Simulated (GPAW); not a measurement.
# InGaN2 (P3m1) in GPAW: reference runs

Aim: a first look at InGaN2 with PBEsol, on the cell as given and on a disturbed one.

Program: GPAW 26.7.0. These are calculated values, not measurements. Logs are shortened: lines on timing, memory, paths and dates and some standing lists are left out, and cuts for length are marked. The log counts tension as positive stress, the text compression.

### Step 1. The crystal as given

The structure is trigonal, space group P3m1 (No. 156). Conventional cell: a = 3.399 Å, b = 3.399 Å, c = 5.552 Å, α = 90.00°, β = 90.00°, γ = 120.00°. In (site symmetry 3m) has 4 N at 2.13 to 2.20 Å as nearest neighbours. Ga (site symmetry 3m) has 4 N at 1.94 to 2.05 Å as nearest neighbours. Around N (site symmetry 3m) lie 3 Ga at 2.05 Å and 1 In at 2.20 Å. N (site symmetry 3m) is surrounded by 1 Ga at 1.94 Å and 3 In at 2.13 Å.

The cell comes from a database or a generator and needn't be the stable form of this composition.

### Step 2. Single point, PBEsol

run.py

```python
from ase import Atoms
from ase.dft.bandgap import bandgap
from ase.io import write
from ase.units import GPa
from gpaw import GPAW, PW, setup_paths

setup_paths.insert(0, '.')

atoms = Atoms(['In', 'Ga', 'N', 'N'],
              cell=[[3.3992882054, 0.0, 0.0],
                    [-1.6996441027, 2.9438699407, 0.0],
                    [0.0, 0.0, 5.551613]],
              scaled_positions=[[0.0, 0.0, 0.998402],
                                [0.6666666667, 0.3333333333, 0.495356],
                                [0.0, 0.0, 0.602224],
                                [0.6666666667, 0.3333333333, 0.145617]],
              pbc=True)

calc = GPAW(mode=PW(800),
            xc='PBEsol',
            kpts={'size': (9, 9, 5), 'gamma': True},
            occupations={'name': 'fermi-dirac', 'width': 0.05},
            nbands=25,
            convergence={'density': 1e-05, 'energy': 1e-05},
            maxiter=150,
            txt='gpaw.txt')
atoms.calc = calc
energy = atoms.get_potential_energy()
forces = atoms.get_forces()
stress = atoms.get_stress()
calc.write('gs.gpw')
write('result.traj', atoms)
print(f'Energy: {energy:.6f} eV')
print('Forces (eV/A):')
print(forces.round(4))
print('Stress (GPa):', (stress / GPa).round(3))
print('Fermi level:', round(calc.get_fermi_level(), 4), 'eV')
print(f'Gap: {bandgap(calc)[0]:.4f} eV, direct: {bandgap(calc, direct=True)[0]:.4f} eV')
```

Potentials or basis: PAW data sets generated in the run's folder for this functional, pw.

On the command line:

```bash
$ gpaw-setup -f PBEsol Ga In N
$ OMP_NUM_THREADS=1 python run.py
```

gpaw.txt:

```text
__  _  _
 | _ |_)|_||  |
 |__||  | ||/\| - 26.7.0

Input parameters:
  mode=PW(ecut=800.0),
  convergence={'density': 1e-05, 'energy': 1e-05},
  kpts=MonkhorstPack(size=(9, 9, 5), gamma=True),
  maxiter=150,
  nbands=25,
  occupations=Occupations(name='fermi-dirac', width=0.05),
  xc=XC(name='PBEsol')

Diagonalizing LCAO Hamiltonian
Converting LCAO to pw mode

       In

       N    Ga

            N

Atoms  # Å, Bohr magnetons
|   | symbol |        x |        y |        z |    initial magnetic moments |
|---|--------|----------|----------|----------|-----------------------------|
| 0 |     In | 0.000000 | 0.000000 | 5.542742 | ( 0.0000,  0.0000,  0.0000) |
| 1 |     Ga | 1.699644 | 0.981290 | 2.750025 | ( 0.0000,  0.0000,  0.0000) |
| 2 |      N | 0.000000 | 0.000000 | 3.343315 | ( 0.0000,  0.0000,  0.0000) |
| 3 |      N | 1.699644 | 0.981290 | 0.808409 | ( 0.0000,  0.0000,  0.0000) |

Unit cell  # Å
| periodic |         x |        y |        z |  lengths |     angles |
|----------|-----------|----------|----------|----------|------------|
|      yes |  3.399288 | 0.000000 | 0.000000 | 3.399288 |  90.000000 |
|      yes | -1.699644 | 2.943870 | 0.000000 | 3.399288 |  90.000000 |
|      yes |  0.000000 | 0.000000 | 5.551613 | 5.551613 | 120.000000 |

Number of symmetries: 6
Symmetry operations  # r_c * U_cc + t_c -> r_c
|   | kind |            matrix            |
|---|------|------------------------------|
| 0 |  σ   |  1, 1, 0,  0,-1, 0,  0, 0, 1 |
| 1 |  E   |  1, 0, 0,  0, 1, 0,  0, 0, 1 |
| 2 |  C3  |  0, 1, 0, -1,-1, 0,  0, 0, 1 |
| 3 |  σ   |  0,-1, 0, -1, 0, 0,  0, 0, 1 |
| 4 |  σ   | -1, 0, 0,  1, 1, 0,  0, 0, 1 |
| 5 |  C3  | -1,-1, 0,  1, 0, 0,  0, 0, 1 |

BZ-sampling:
  Number of BZ points: 405
  Number of IBZ points: 50

  Monkhorst-Pack size: [9, 9, 5]
  Monkhorst-Pack shift: [0, 0, 0]

K-points  # in reciprocal-cell coordinates
|     |                                coordinates |     weight |
|-----|--------------------------------------------|------------|
|   0 | (  0.00000000,   0.00000000,   0.00000000) | 0.00246914 |
|   1 | (  0.00000000,   0.00000000,   0.20000000) | 0.00493827 |
|   2 | (  0.00000000,   0.00000000,   0.40000000) | 0.00493827 |
|   3 | (  0.11111111,   0.00000000,  -0.40000000) | 0.01481481 |
|   4 | (  0.11111111,   0.00000000,  -0.20000000) | 0.01481481 |
|   5 | (  0.11111111,   0.00000000,   0.00000000) | 0.01481481 |
|   6 | (  0.11111111,   0.00000000,   0.20000000) | 0.01481481 |
|   7 | (  0.11111111,   0.00000000,   0.40000000) | 0.01481481 |
|   8 | (  0.22222222,  -0.11111111,   0.00000000) | 0.01481481 |
|   9 | (  0.22222222,  -0.11111111,   0.20000000) | 0.02962963 |
| ... |                                            |            |
|  49 | (  0.44444444,   0.44444444,   0.40000000) | 0.02962963 |

Plane wave coefficients: 2875
Cutoff: 800.0 eV

Spin-components: 1 (collinear spins)
Bands:           25
Projectors:      21
Spin-degeneracy: 2
Datatype:        complex128

Parallelization:
  kpt:    1
  domain: 1
  band:   1

Density:
  Valence electrons: 26.0
  Components: 1
  Grid points: [24 24 40]
  Charge: 0.0  # |e|

Potential:
  Grid points: [24 24 40]

species:
  In:
    name:    Indium
    Z:       49.0
    valence: 13
    core:    36
    charge:  0.0  # [|e|]
    compensation charges:
      type: gauss
      rc: 0.36  # [Å]
      lmax: 2
    cutoffs:
      filter: 2.09  # [Å]
      core: 2.48  # [Å]
    projectors
    | kind |    occ | energy [eV] | rcut [Å] |
    |------|--------|-------------|----------|
    |   5s |  2.000 |      -8.248 |    1.185 |
    |   5p |  1.000 |      -2.521 |    1.244 |
    |   4d | 10.000 |     -18.596 |    1.148 |
    |    s |        |      18.964 |    1.185 |
    |    p |        |      24.691 |    1.244 |
    |    d |        |       8.615 |    1.148 |

    Using partial waves for In as LCAO basis

  Ga:
    name:    Gallium
    Z:       31.0
    valence: 3
    core:    28
    charge:  0.0  # [|e|]
    compensation charges:
      type: gauss
      rc: 0.37  # [Å]
      lmax: 2
    cutoffs:
      filter: 2.06  # [Å]
      core: 4.17  # [Å]
    projectors
    | kind |    occ | energy [eV] | rcut [Å] |
    |------|--------|-------------|----------|
    |   4s |  2.000 |      -8.959 |    1.164 |
    |   4p |  1.000 |      -2.572 |    1.164 |
    |    s |        |      18.252 |    1.164 |
    |    p |        |      24.640 |    1.164 |
    |    d |        |       0.000 |    1.164 |

    Using partial waves for Ga as LCAO basis

  N:
    name:    Nitrogen
    Z:       7.0
    valence: 5
    core:    2
    charge:  0.0  # [|e|]
    compensation charges:
      type: gauss
      rc: 0.18  # [Å]
      lmax: 2
    cutoffs:
      filter: 1.11  # [Å]
      core: 0.96  # [Å]
    projectors
    | kind |    occ | energy [eV] | rcut [Å] |
    |------|--------|-------------|----------|
    |   2s |  2.000 |     -18.455 |    0.603 |
    |   2p |  3.000 |      -7.035 |    0.529 |
    |    s |        |       8.756 |    0.603 |
    |    p |        |      20.177 |    0.529 |
    |    d |        |       0.000 |    0.577 |

    Using partial waves for N as LCAO basis

Reference energy: -215698.984796  # eV

eigensolver:
  PPCG
  Converge bands: occupied
  niter=2

density mixing:
  MSR1-Mixer
  Pratt-step length: 0.05
  Maximum mixing coefficient: 0.75
  Old densities: 10
  SVD Regularization: 0.005
  Good broyden scale: 1.0
  Trust region scale: 1.0
  Backstep threshold: 4.0
  History deletion threshold: 6.0
  Fourier metric: weight=20.0, sigma=0.015

occupation numbers:
  Fermi-Dirac:
    width: 0.0500  # eV

poisson solver:
  ecut: 6400.0  # eV

xc functional:
  name: PBEsol with 2 nearest neighbor stencil

convergence criteria:
- Maximum integral of absolute [dens]ity change: 1e-05 electrons / valence electron
- Maximum [total energy] change in last 3 cyles: 1e-05 eV / valence electron
- Maximum integral of absolute [eigenst]ate change: 4e-08 eV^2 / valence electron
maximum number of iterations: 150

SCF iterations
|iter     | |      energy | eigst |  dens |
|---------|-|-------------|-------|-------|
|iter:   1| |  -28.245969 | -0.27 |       |
|iter:   2| |  -27.211074 | -1.80 | -0.77 |
|iter:   3| |  -24.697985 | -0.73 | -0.83 |
|iter:   4| |  -24.677981 | -2.98 | -1.45 |
|iter:   5| |  -24.672885 | -3.41 | -1.70 |
|iter:   6| |  -24.671509 | -3.91 | -2.45 |
|iter:   7| |  -24.671453 | -5.32 | -2.97 |
|iter:   8| |  -24.671478c| -5.98 | -3.23 |
|iter:   9| |  -24.671480c| -7.16 | -3.91 |
|iter:  10| |  -24.671480c| -7.81c| -4.78 |
|iter:  11| |  -24.671480c| -8.48c| -5.39c|

Converged in 11 steps
Energy contributions relative to reference atoms: (reference = -215698.984796)

Energy contributions:
  Kinetic:          45.957469
  Coulomb:         -41.720266
  Zero:              0.255875
  External:          0.000000
  Xc:              -29.164344
  Entropy:          -0.000428
  Spinorbit:         0.000000
  ----------------------------
  Free energy:     -24.671694
  Extrapolated:    -24.671480

dipole moment: (-7.997559, -18.257957, 17.847632)  # |e|*Ang

Fermi level: 6.240
Eigenvalues  # (at kpt = [0.000, 0.000, 0.000])
| band index |      eig [eV] | occ [0-2] |
|------------|---------------|-----------|
|          0 |        -8.960 |     2.000 |
|        ... |               |           |
|          5 |        -6.737 |     2.000 |
|          6 |        -5.824 |     2.000 |
|          7 |        -0.332 |     2.000 |
|          8 |         4.904 |     2.000 |
|          9 |         4.904 |     2.000 |
|         10 |         5.779 |     2.000 |
[... 8 lines left out ...]
|         19 |        17.029 |     0.000 |
|         20 |        17.029 |     0.000 |
|        ... |               |           |
|         24 |        21.202 |     0.000 |

Gap: 0.199 eV
Transition (v -> c):
  (s=0, k=0, n=12, [0.00, 0.00, 0.00]) -> (s=0, k=0, n=13, [0.00, 0.00, 0.00])
No difference between direct/indirect transitions

Forces  # eV/Ang
|        x |        y |        z |
|----------|----------|----------|
| -0.00000 | -0.00000 |  0.01386 |  # In   0
|  0.00000 |  0.00000 |  0.28470 |  # Ga   1
|  0.00000 | -0.00000 |  0.28078 |  # N    2
| -0.00000 | -0.00000 | -0.57947 |  # N    3

Stress tensor  # eV/Ang^3
|         x |         y |         z |
|-----------|-----------|-----------|
|  0.027519 |  0.000000 |  0.000000 |
| -0.000000 |  0.027519 | -0.000000 |
|  0.000000 | -0.000000 |  0.017884 |

# Writing to gs.gpw (mode='')
```

Wall time 61 s (1 thread of Arm Neoverse V2, shared host); peak memory 0.26 GiB.

Results:

```yaml
Free_energy: -24.6717 eV
Pressure: -3.9 GPa
Largest_force: 0.579 eV/Å
Band_gap_on_the_k_mesh: 0.20 eV, direct
```

Forces in eV/Å, atoms in the order of the input:
```
In   0.000  0.000  0.014
Ga   0.000  0.000  0.285
N    0.000  0.000  0.281
N    0.000  0.000 -0.579
```

Levels at points of the mesh, in eV from the valence-band top:
```tsv
k point	band 11	band 12	band 13	band 14	band 15	band 16
(0.00, 0.00, 0.00)	-0.32	0.00	0.00	0.20	3.10	7.31
```

Caveat: spin-orbit coupling is left out, which moves the levels of the heavy elements. PBEsol gaps usually lie below the measured ones, often by a third to a half.

### Step 3. Single point, PBEsol (atoms moved at random, drawn with an rms of 0.05 Å)

Edit run.py of step 2 so:

```diff
@@ -12,6 +12,6 @@
                     [0.0, 0.0, 5.551613]],
-              scaled_positions=[[0.0, 0.0, 0.998402],
-                                [0.6666666667, 0.3333333333, 0.495356],
-                                [0.0, 0.0, 0.602224],
-                                [0.6666666667, 0.3333333333, 0.145617]],
+              scaled_positions=[[-0.008405, -0.003009, 0.995534],
+                                [0.666117, 0.315753, 0.491208],
+                                [0.01377, 0.011188, 0.599576],
+                                [0.670983, 0.339961, 0.14601]],
               pbc=True)
```

Potentials or basis: PAW data sets generated in the run's folder for this functional, pw.

On the command line:

```bash
$ gpaw-setup -f PBEsol Ga In N
$ OMP_NUM_THREADS=1 python run.py
```

gpaw.txt:

```text
__  _  _
 | _ |_)|_||  |
 |__||  | ||/\| - 26.7.0

Input parameters:
  mode=PW(ecut=800.0),
  convergence={'density': 1e-05, 'energy': 1e-05},
  kpts=MonkhorstPack(size=(9, 9, 5), gamma=True),
  maxiter=150,
  nbands=25,
  occupations=Occupations(name='fermi-dirac', width=0.05),
  xc=XC(name='PBEsol')

Diagonalizing LCAO Hamiltonian
Converting LCAO to pw mode

       In

       N    Ga

            N

Atoms  # Å, Bohr magnetons
|   | symbol |         x |         y |        z |    initial magnetic moments |
|---|--------|-----------|-----------|----------|-----------------------------|
| 0 |     In | -0.023457 | -0.008858 | 5.526819 | ( 0.0000,  0.0000,  0.0000) |
| 1 |     Ga |  1.727656 |  0.929536 | 2.726997 | ( 0.0000,  0.0000,  0.0000) |
| 2 |      N |  0.027793 |  0.032936 | 3.328614 | ( 0.0000,  0.0000,  0.0000) |
| 3 |      N |  1.703052 |  1.000801 | 0.810591 | ( 0.0000,  0.0000,  0.0000) |

Unit cell  # Å
| periodic |         x |        y |        z |  lengths |     angles |
|----------|-----------|----------|----------|----------|------------|
|      yes |  3.399288 | 0.000000 | 0.000000 | 3.399288 |  90.000000 |
|      yes | -1.699644 | 2.943870 | 0.000000 | 3.399288 |  90.000000 |
|      yes |  0.000000 | 0.000000 | 5.551613 | 5.551613 | 120.000000 |

Number of symmetries: 1
Symmetry operations  # r_c * U_cc + t_c -> r_c
|   | kind |            matrix            |
|---|------|------------------------------|
| 0 |  E   |  1, 0, 0,  0, 1, 0,  0, 0, 1 |

BZ-sampling:
  Number of BZ points: 405
  Number of IBZ points: 203

  Monkhorst-Pack size: [9, 9, 5]
  Monkhorst-Pack shift: [0, 0, 0]

K-points  # in reciprocal-cell coordinates
|     |                                coordinates |     weight |
|-----|--------------------------------------------|------------|
|   0 | (  0.00000000,   0.00000000,   0.00000000) | 0.00246914 |
|   1 | (  0.00000000,   0.00000000,   0.20000000) | 0.00493827 |
|   2 | (  0.00000000,   0.00000000,   0.40000000) | 0.00493827 |
|   3 | (  0.00000000,   0.11111111,  -0.40000000) | 0.00493827 |
|   4 | (  0.00000000,   0.11111111,  -0.20000000) | 0.00493827 |
|   5 | (  0.00000000,   0.11111111,   0.00000000) | 0.00493827 |
|   6 | (  0.00000000,   0.11111111,   0.20000000) | 0.00493827 |
|   7 | (  0.00000000,   0.11111111,   0.40000000) | 0.00493827 |
|   8 | (  0.00000000,   0.22222222,  -0.40000000) | 0.00493827 |
|   9 | (  0.00000000,   0.22222222,  -0.20000000) | 0.00493827 |
| ... |                                            |            |
| 202 | (  0.44444444,   0.44444444,   0.40000000) | 0.00493827 |

Plane wave coefficients: 2875
Cutoff: 800.0 eV

Spin-components: 1 (collinear spins)
Bands:           25
Projectors:      21
Spin-degeneracy: 2
Datatype:        complex128

Parallelization:
  kpt:    1
  domain: 1
  band:   1

Density:
  Valence electrons: 26.0
  Components: 1
  Grid points: [24 24 40]
  Charge: 0.0  # |e|

Potential:
  Grid points: [24 24 40]

species:
  In:
    name:    Indium
    Z:       49.0
    valence: 13
    core:    36
    charge:  0.0  # [|e|]
    compensation charges:
      type: gauss
      rc: 0.36  # [Å]
      lmax: 2
    cutoffs:
      filter: 2.09  # [Å]
      core: 2.48  # [Å]
    projectors
    | kind |    occ | energy [eV] | rcut [Å] |
    |------|--------|-------------|----------|
    |   5s |  2.000 |      -8.248 |    1.185 |
    |   5p |  1.000 |      -2.521 |    1.244 |
    |   4d | 10.000 |     -18.596 |    1.148 |
    |    s |        |      18.964 |    1.185 |
    |    p |        |      24.691 |    1.244 |
    |    d |        |       8.615 |    1.148 |

    Using partial waves for In as LCAO basis

  Ga:
    name:    Gallium
    Z:       31.0
    valence: 3
    core:    28
    charge:  0.0  # [|e|]
    compensation charges:
      type: gauss
      rc: 0.37  # [Å]
      lmax: 2
    cutoffs:
      filter: 2.06  # [Å]
      core: 4.17  # [Å]
    projectors
    | kind |    occ | energy [eV] | rcut [Å] |
    |------|--------|-------------|----------|
    |   4s |  2.000 |      -8.959 |    1.164 |
    |   4p |  1.000 |      -2.572 |    1.164 |
    |    s |        |      18.252 |    1.164 |
    |    p |        |      24.640 |    1.164 |
    |    d |        |       0.000 |    1.164 |

    Using partial waves for Ga as LCAO basis

  N:
    name:    Nitrogen
    Z:       7.0
    valence: 5
    core:    2
    charge:  0.0  # [|e|]
    compensation charges:
      type: gauss
      rc: 0.18  # [Å]
      lmax: 2
    cutoffs:
      filter: 1.11  # [Å]
      core: 0.96  # [Å]
    projectors
    | kind |    occ | energy [eV] | rcut [Å] |
    |------|--------|-------------|----------|
    |   2s |  2.000 |     -18.455 |    0.603 |
    |   2p |  3.000 |      -7.035 |    0.529 |
    |    s |        |       8.756 |    0.603 |
    |    p |        |      20.177 |    0.529 |
    |    d |        |       0.000 |    0.577 |

    Using partial waves for N as LCAO basis

Reference energy: -215698.984796  # eV

eigensolver:
  PPCG
  Converge bands: occupied
  niter=2

density mixing:
  MSR1-Mixer
  Pratt-step length: 0.05
  Maximum mixing coefficient: 0.75
  Old densities: 10
  SVD Regularization: 0.005
  Good broyden scale: 1.0
  Trust region scale: 1.0
  Backstep threshold: 4.0
  History deletion threshold: 6.0
  Fourier metric: weight=20.0, sigma=0.015

occupation numbers:
  Fermi-Dirac:
    width: 0.0500  # eV

poisson solver:
  ecut: 6400.0  # eV

xc functional:
  name: PBEsol with 2 nearest neighbor stencil

convergence criteria:
- Maximum integral of absolute [dens]ity change: 1e-05 electrons / valence electron
- Maximum [total energy] change in last 3 cyles: 1e-05 eV / valence electron
- Maximum integral of absolute [eigenst]ate change: 4e-08 eV^2 / valence electron
maximum number of iterations: 150

SCF iterations
|iter     | |      energy | eigst |  dens |
|---------|-|-------------|-------|-------|
|iter:   1| |  -28.210994 | -0.27 |       |
|iter:   2| |  -27.168088 | -1.80 | -0.77 |
|iter:   3| |  -24.641794 | -0.73 | -0.83 |
|iter:   4| |  -24.621426 | -2.97 | -1.45 |
|iter:   5| |  -24.616197 | -3.41 | -1.70 |
|iter:   6| |  -24.614879 | -3.91 | -2.45 |
|iter:   7| |  -24.614807 | -5.25 | -2.96 |
|iter:   8| |  -24.614832c| -5.98 | -3.22 |
|iter:   9| |  -24.614834c| -7.14 | -3.89 |
|iter:  10| |  -24.614834c| -7.79c| -4.77 |
|iter:  11| |  -24.614834c| -8.48c| -5.38c|

Converged in 11 steps
Energy contributions relative to reference atoms: (reference = -215698.984796)

Energy contributions:
  Kinetic:          47.010291
  Coulomb:         -42.616019
  Zero:              0.259251
  External:          0.000000
  Xc:              -29.268153
  Entropy:          -0.000410
  Spinorbit:         0.000000
  ----------------------------
  Free energy:     -24.615039
  Extrapolated:    -24.614834

dipole moment: (3.583230, 1.621292, 17.540354)  # |e|*Ang

Fermi level: 6.241
Eigenvalues  # (at kpt = [0.000, 0.000, 0.000])
| band index |      eig [eV] | occ [0-2] |
|------------|---------------|-----------|
|          0 |        -8.973 |     2.000 |
|        ... |               |           |
|          5 |        -6.762 |     2.000 |
|          6 |        -5.856 |     2.000 |
|          7 |        -0.373 |     2.000 |
|          8 |         4.738 |     2.000 |
|          9 |         5.074 |     2.000 |
|         10 |         5.735 |     2.000 |
[... 8 lines left out ...]
|         19 |        17.030 |     0.000 |
|         20 |        17.054 |     0.000 |
|        ... |               |           |
|         24 |        21.197 |     0.000 |

Gap: 0.192 eV
Transition (v -> c):
  (s=0, k=0, n=12, [0.00, 0.00, 0.00]) -> (s=0, k=0, n=13, [0.00, 0.00, 0.00])
No difference between direct/indirect transitions

Forces  # eV/Ang
|        x |        y |        z |
|----------|----------|----------|
|  0.29117 |  0.29290 |  0.02216 |  # In   0
| -0.03278 |  0.67820 |  0.59598 |  # Ga   1
| -0.04485 | -0.65295 |  0.38522 |  # N    2
| -0.21355 | -0.31818 | -1.00329 |  # N    3

Stress tensor  # eV/Ang^3
|        x |        y |        z |
|----------|----------|----------|
| 0.027108 | 0.003945 | 0.003377 |
| 0.003945 | 0.027679 | 0.008129 |
| 0.003377 | 0.008129 | 0.009127 |

# Writing to gs.gpw (mode='')
```

Run time: 3.8 min. Hardware: 1 thread of Arm Neoverse V2, shared host; peak memory 0.56 GiB.

Results:

| Quantity | Value |
| --- | --- |
| Free energy | -24.6150 eV |
| Pressure | -3.4 GPa |
| Largest force | 1.074 eV/Å |
| Band gap on the k mesh | 0.19 eV, direct |

Forces on the atoms (eV/Å):
```
In   0.291  0.293  0.022
Ga  -0.033  0.678  0.596
N   -0.045 -0.653  0.385
N   -0.214 -0.318 -1.003
```

Levels at points of the mesh, in eV from the valence-band top:
```csv
k point,band 11,band 12,band 13,band 14,band 15,band 16
"(0.00, 0.00, 0.00)",-0.38,-0.04,0.00,0.19,3.12,7.25
```

Caveat: spin-orbit coupling is left out, which moves the levels of the heavy elements.
